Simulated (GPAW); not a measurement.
Runs of GPAW 26.7.0 on BaFeO3. The structure is cubic, space group Pm-3m (No. 221). Conventional cell: a = 4.020 Å, b = 4.020 Å, c = 4.020 Å, α = 90.00°, β = 90.00°, γ = 90.00°. Around Ba (site symmetry m-3m) lie 12 O at 2.84 Å. Fe (site symmetry m-3m) is surrounded by 6 O at 2.01 Å. Around O (site symmetry 4/mmm) lie 2 Fe at 2.01 Å. 

```csv
task,level,potentials or basis,U,k mesh,band path,band points,gap on the mesh (eV),pressure (GPa),moment (μB)
band structure,LDA,"the program's PAW data sets (release 1.2.1) made for this functional, pw",-,6 × 6 × 6,"GXMGRX,MR",80,-,(a),3.83
hyperfine couplings,LDA,"the program's PAW data sets (release 1.2.1) made for this functional, pw",-,7 × 7 × 7,-,-,none,-16.1,3.83
band structure,PBEsol+U,"PAW data sets generated in the run's folder for this functional, pw",Fe d U = 3 eV,6 × 6 × 6,"GXMGRX,MR",60,-,(d),4.14
band structure,PBEsol+U,"PAW data sets generated in the run's folder for this functional, pw",Fe d U = 6 eV,6 × 6 × 6,"GXMGRX,MR",60,-,-2.9,4.30
single point,PBEsol,"PAW data sets generated in the run's folder for this functional, pw",-,7 × 7 × 7,-,-,none,-10.5,(b)
band structure,PBEsol,"PAW data sets generated in the run's folder for this functional, pw",-,6 × 6 × 6,"GXMGRX,MR",60,-,-10.5,3.84
band structure,PBEsol+U,"PAW data sets generated in the run's folder for this functional, pw",Fe d U = 1 eV,6 × 6 × 6,"GXMGRX,MR",60,-,(c),4.05
band structure,PBEsol+U,"PAW data sets generated in the run's folder for this functional, pw",Fe d U = 8 eV,6 × 6 × 6,"GXMGRX,MR",60,-,-1.2,4.16
```

Alike in all rows: spin collinear, ferromagnetic start; cell as given; cutoff (eV) 800; smearing fermi-dirac 0.05 eV.

**Question.** Fill in the values left out.

**Answer.** (a) -16.0; (b) 3.86; (c) -9.0; (d) -6.8.

Caveats: a cell with one magnetic atom can't hold antiferromagnetic order, which such compounds often take; semilocal functionals often make such compounds metallic where correlation or magnetic order opens a gap, which also shifts bond lengths (some runs); the dipolar part lacks the spin inside other atoms' spheres (some runs); so large a pressure means that the cell lies far from this level's equilibrium, or that cutoff or potentials fall short (some runs).

A k mesh can miss the band edges, and the runs leave out spin-orbit coupling on Ba.

A gap of «none» marks a metal or a gap under the smearing width.

Not every run made on this cell is shown here.

Cost: 8 timed runs behind this (inputs of 5 atoms) took 42 s to 4.1 min of wall time each (median 3.4 min), on one thread of various AMD EPYC, Arm Neoverse and Intel Xeon processors. Among them: PBEsol single point, 42 s; LDA band structure, 2.1 min; PBEsol band structure, 3.6 min; PBEsol+U band structure (4 runs), 3.1 to 4.1 min each. Each time covers all that its run computed. The hosts were shared with other jobs.
